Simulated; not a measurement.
**Si2Ni: the effect of functional**

The system is Si2Ni.

```xyz
3
Lattice="0.0000 2.7030 2.7030 2.7030 0.0000 2.7030 2.7030 2.7030 0.0000" Properties=species:S:1:pos:R:3 pbc="T T T"
Ni    0.0000    0.0000    0.0000
Si    4.0545    4.0545    4.0545
Si    1.3515    1.3515    1.3515
```

Alike in all runs:

| Quantity | Value |
| --- | --- |
| Program | unnamed code |
| Task | band structure |
| Potentials or basis | all-electron LAPW, scalar-relativistic |
| Cutoff | 269 eV (chosen from the basis error) |
| Basis error allowed | 0.002 eV/atom |
| k mesh | 9 × 9 × 9 |
| Occupations | fermi-dirac, width 0.05 eV |
| Spin | collinear spin, ferromagnetic start |
| Starting moments | [1.0, 0.0, 0.0] μB |

| functional | pressure (GPa) |
| --- | --- |
| PBEsol | ? |
| LDA | -4.3 |
| r2SCAN | -1.5 |
| PBE | 3.8 |

What does the run with functional PBEsol give?

Pressure -0.9 GPa.

Caveats: the starting moments weren't kept.

Run times: 4 timed runs behind this (inputs of 3 atoms) took 11 to 18 s of wall time each, on 4 threads of Intel Xeon Platinum 8488C (Sapphire Rapids). The hosts were shared, so the times are rough. The program was a development build.
